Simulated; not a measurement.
# MgSi under changes of volume

One of the cells (19.260 Å³/atom); the others are scaled copies at fixed shape and fractional positions:

```
Si Mg
1.0
     4.44475    0.00000    0.00000
     0.00000    3.61767    0.00000
    -1.83150    0.00000    4.79113
Si Mg
2 2
Direct
  0.87654 0.75000 0.84686
  0.12346 0.25000 0.15314
  0.34058 0.25000 0.71652
  0.65942 0.75000 0.28348
```

The cell comes from a database or a generator and needn't be the stable form of this composition.

```yaml
Program: an electronic-structure code
Functional: PBE
Potentials_or_basis: built-in PAW
Cutoff: "420 eV (not typed: the program's choice for these potentials)"
k_mesh: 7 × 7 × 6
Occupations: fermi-dirac, width 0.05 eV
Spin: no spin polarisation
```

```tsv
volume (Å³/atom)	energy over the lowest point (meV/atom)	pressure (GPa)	largest force (eV/Å)
18.104	17.02	4.8	0.276
18.489	7.57	3.1	0.185
18.875	2.02	1.6	0.107
19.260	0.00	0.2	0.075
19.645	1.15	-1.1	0.094
20.030	?	?	?
20.415	11.76	-3.2	0.210
```

**Question.** What does the run at 20.030 Å³/atom give?

**Answer.** Energy over the lowest point 5.17 meV/atom; pressure -2.2 GPa; largest force 0.151 eV/Å.

Worked out: A Birch-Murnaghan fit of order 3 (a polynomial in V^(-2/3)) to the other rows has its minimum at 19.31 Å³/atom with B0 = V·E''(V) = 65 GPa and B' = 4.2 at fixed shape and positions, which overstates the stiffness. It gives 5.16 meV/atom at 20.030 Å³/atom, against the run's 5.17, and -dE/dV = -2.2 GPa, against -2.2.

Energies are extrapolated to zero smearing.

Timing: 7 timed runs behind this (PBE single point; inputs of 4 atoms) took 2.1 to 2.9 s of wall time each (median 2.2 s), on 2 threads of AMD EPYC 7B13 (Zen 3). Launch command: `dft run input.yaml --threads 2 --pin off --max-ram 5120MiB --backend cpu --events-out ev --progress --plain --runs-dir out`. The hosts were shared, and the program was a development build.
